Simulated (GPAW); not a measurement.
TiSi:

```xyz
2
Lattice="3.7989 0.0000 0.0000 0.0000 1.8067 2.1395 0.0000 -1.8067 2.1395" Properties=species:S:1:pos:R:3 pbc="T T T"
Ti    0.0000    0.0000    0.1919
Si    1.8995    0.0000    2.3819
```

The cell comes from a database or a generator and needn't be the stable form of this composition.

Base run:

```yaml
Program: GPAW 26.7.0
Functional: PBEsol
Potentials_or_basis: PAW data sets generated in the run's folder for this functional
Cutoff: 600 eV
Basis: pw
k_mesh: 7 × 10 × 10
Occupations: fermi-dirac, width 0.05 eV
Spin: no spin polarisation
```

Its results: band gap on the k mesh none (metal or under the smearing width); pressure -4.3 GPa; largest force 0.043 eV/Å.

Problem. The run is repeated on the same cell with these changes: hubbard terms from none to Ti d U = 6 eV. What comes out?

Solution. Band gap on the k mesh none (metal or under the smearing width); pressure 5.4 GPa; largest force 0.067 eV/Å.

Caveats: U without spin polarisation on a metal has little footing (some runs); the U is typed as a test and isn't derived for this compound (some runs).

Wall-clock times with 2 atoms in the input: PBEsol single point, 40 s; PBEsol+U single point, 49 s. They ran on one thread of Arm Neoverse V1. This isn't a like-for-like benchmark. The hosts were shared, so the times are rough.
